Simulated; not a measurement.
This script for an equation of state with a fit of Ba2NF, space group P4/mmm with the Python package of the program (0.2.0) holds a mistake.

Script `eos_ba2nf.py`:
```python
import logging
import sys

import dft as az
import numpy as np

logging.basicConfig(stream=sys.stdout, format="%(levelname)s %(message)s")
log = logging.getLogger("dft_job")
log.setLevel(logging.INFO)

config = {
    "n_empty": -2,
    "xc": "pbesol",
    "smearing": "cold",
    "width_ev": 0.02,
    "kmesh": (6, 6, 4),
}

VECTORS = np.array([
    [4.108196, 0.0, 0.0],
    [0.0, 4.108196, 0.0],
    [0.0, 0.0, 5.598757],
])
SITES = [
    ("Ba", [0.0, 0.0, 0.0]),
    ("Ba", [0.5, 0.5, 0.5]),
    ("N", [0.0, 0.0, 0.5]),
    ("F", [0.5, 0.5, 0.0]),
]


def make_crystal(cell):
    crystal = az.Crystal(lattice=az.Lattice.of(cell))
    for symbol, position in SITES:
        crystal = crystal.atom(symbol, position)
    return crystal

volumes, energies = [], []
for scale in np.linspace(0.9, 1.1, 9):
    cell = VECTORS * scale ** (1 / 3)
    setup = (
        make_crystal(cell).calculation()
        .scf(extra_bands=config["n_empty"])
        .functional(config["xc"])
        .basis(19 * az.Ha)
        .pseudopotentials("paw")
        .occupations(config["smearing"], width=config["width_ev"])
        .kpoints(*config["kmesh"])
    )
    summary = setup.run(threads=1, backend="cpu").report
    volumes.append(abs(np.linalg.det(cell)) / len(SITES))
    energies.append(summary["free_energy_ev"] / len(SITES))
    log.info(f"V = {volumes[-1]:8.4f} A^3/atom  F = {energies[-1]:.5f} eV/atom")

x = np.array(volumes) ** (-2 / 3)
poly = np.polynomial.Polynomial.fit(x, energies, 3).convert()
roots = poly.deriv().roots()
x0 = min((r.real for r in roots if abs(r.imag) < 1e-9 and poly.deriv(2)(r.real) > 0), key=lambda r: abs(r - x.mean()))
v0 = x0 ** -1.5
b0 = 4 / 9 * poly.deriv(2)(x0) * v0 ** (-7 / 3) * 160.21766
b1 = 4 + 2 / 3 * x0 * poly.deriv(3)(x0) / poly.deriv(2)(x0)
log.info(f"V0 = {v0:.4f} A^3/atom, B0 = {b0:.1f} GPa, dB/dP = {b1:.2f}")
```

`python eos_ba2nf.py` gives:
```text
Traceback (most recent call last):
  File "eos_ba2nf.py", line 50, in <module>
    summary = setup.run(threads=1, backend="cpu").report
              ~~~~~~~~~^^^^^^^^^^^^^^^^^^^^^^^^^^
  ...
dft.RefusalError: YAML parse error: error: line 21 column 18: invalid u64
  --> <input>:21:18
   |
19 |     kind: paw
20 | scf:
21 |   n_extra_bands: -2
   |                  ^ invalid u64
22 |   occupations:
23 |     method: cold
   |
```
(Library frames cut from the traceback.)

Why does it end like this?

The fault: a negative count of extra bands. The correction:

```diff
--- before
+++ after
@@ -11,3 +11,3 @@
 config = {
-    "n_empty": -2,
+    "tolerance": 1e-10,
     "xc": "pbesol",
@@ -42,3 +42,3 @@
         make_crystal(cell).calculation()
-        .scf(extra_bands=config["n_empty"])
+        .scf(tolerance=config["tolerance"])
         .functional(config["xc"])
```

After the fix:

```console
$ python eos_ba2nf.py
INFO V =  21.2606 A^3/atom  F = -3226.98499 eV/atom
INFO V =  21.8512 A^3/atom  F = -3226.98930 eV/atom
INFO V =  22.4418 A^3/atom  F = -3226.98758 eV/atom
INFO V =  23.0324 A^3/atom  F = -3226.98060 eV/atom
INFO V =  23.6229 A^3/atom  F = -3226.96933 eV/atom
INFO V =  24.2135 A^3/atom  F = -3226.95453 eV/atom
INFO V =  24.8041 A^3/atom  F = -3226.93648 eV/atom
INFO V =  25.3947 A^3/atom  F = -3226.91582 eV/atom
INFO V =  25.9852 A^3/atom  F = -3226.89275 eV/atom
INFO V0 = 21.9594 A^3/atom, B0 = 58.7 GPa, dB/dP = 5.00
```

Notes:
- Absolute energies stand on the zero of these potentials, so only differences at equal settings mean something.
- Shape and fractional positions are held along the curve, so the bulk modulus is an upper value where they are free to relax, by a factor of two or more in layered or hydrogen-bonded cells.
- This cell is a computed structure, which may not be the phase found in nature.
- Hardware and time: 50 s on 1 thread of Arm Neoverse V1, with other jobs on the host, peak memory 0.46 GiB.
